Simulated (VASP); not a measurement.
Runs of VASP 6.6.1 on RuSe2. The structure is cubic, space group Pa-3 (No. 205). The conventional cell has a = 5.934 Å, b = 5.934 Å, c = 5.934 Å, α = 90.00°, β = 90.00°, γ = 90.00°. Ru (site symmetry -3) has 6 Se at 2.47 Å as nearest neighbours. Se (site symmetry 3) has 1 Se at 2.45 Å and 3 Ru at 2.47 Å as nearest neighbours. 

```tsv
task	level	potentials or basis	cell	cutoff (eV)	smearing	optimiser	gap on the mesh (eV)	pressure (GPa)	largest force (eV/Å)
electron localisation function	MS2	VASP PAW PBE potentials, release 64 (Ru_pv, Se)	as given	520	gaussian 0.01 eV	-	(b)	1.4	0.09
single point	RPBE	VASP PAW PBE potentials, release 64 (Ru_sv_GW, Se_GW)	as given	550	gaussian 0.1 eV	-	0.40	7.2	(c)
relaxation of the atoms	AM05+D4	VASP PAW PBE potentials, release 64 (Ru, Se)	atoms relaxed from: volume scaled by 1.25	500	tetrahedron	LBFGS	0.38	-22.7	-
single point	revPBE+dDsC	VASP PAW PBE potentials, release 64 (Ru, Se)	as given	500	gaussian 0.05 eV	-	0.40	(a)	0.22
```

Alike in all rows: no spin polarisation; k mesh 5 × 5 × 5.

Problem. Estimate the missing entries.

Solution. (a) 0.9; (b) 0.65; (c) 0.23.

Caveats: the PAW data sets were made with another functional, which shifts forces and pressure a little; an odd mesh through Γ misses points on the zone boundary, where band edges often lie.

A k mesh can miss the band edges, and the runs leave out spin-orbit coupling on Ru, Se.

The runs don't all hold the same shells in valence.

Cost: 4 timed runs behind this (inputs of 12 atoms) took 3.3 to 9.1 min of wall time each, on one MPI rank of Intel Xeon Platinum 8488C (Sapphire Rapids). Of these: RPBE single point, 4.9 min; AM05+D4 relaxation, 8.5 min. Launch command of the longest: `mpirun -np 1 vasp_std > vasp.out`. This isn't a like-for-like benchmark. The hosts were shared, so the times are rough.
